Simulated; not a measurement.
# RbH under strain

Method: DFT PBE, scalar-relativistic, plane waves, PAW. Settings: 420 eV cutoff, 6×6×4 k-mesh, Gaussian smearing of 0.02 eV, no spin polarisation.

Starting point, cell and atoms relaxed:

```yaml
crystal:
  lattice:
    - [3.02219, 3.02219, 0.00000]
    - [-3.02219, 3.02219, 0.00000]
    - [0.00000, 0.00000, 6.04438]
  atoms:
    - { symbol: Rb, position: [0.00000, 0.00000, 0.00000] }
    - { symbol: Rb, position: [0.50000, 0.50000, 0.50000] }
    - { symbol: H, position: [0.50000, 0.50000, 0.00000] }
    - { symbol: H, position: [0.00000, 0.00000, 0.50000] }
```

Deformation: shear that moves c along a by the strain times its height over the a-b plane, the cell held and the atoms relaxed, all within the symmetry that the strain leaves. Energies are extrapolated to zero smearing. Gaps are Kohn–Sham gaps over the whole zone.

(1) Give the structure at +9.0 %.

Results:

(1)
```yaml
crystal:
  lattice:
    - [3.02219, 3.02219, 0.00000]
    - [-3.02219, 3.02219, 0.00000]
    - [0.38466, 0.38466, 6.04438]
  atoms:
    - { symbol: Rb, position: [0.00000, 0.00000, 0.00000] }
    - { symbol: Rb, position: [0.50000, 0.50000, 0.50000] }
    - { symbol: H, position: [0.50000, 0.50000, 0.00000] }
    - { symbol: H, position: [0.00000, 0.00000, 0.50000] }
```
Space group C2/m (12), 5.5 meV/atom over the relaxed crystal.

Timing: 12 of the runs behind this (inputs of 4 atoms) took 2.1 to 13 s of wall time each (median 5 s), on one thread (processor not recorded). The program was a development build.
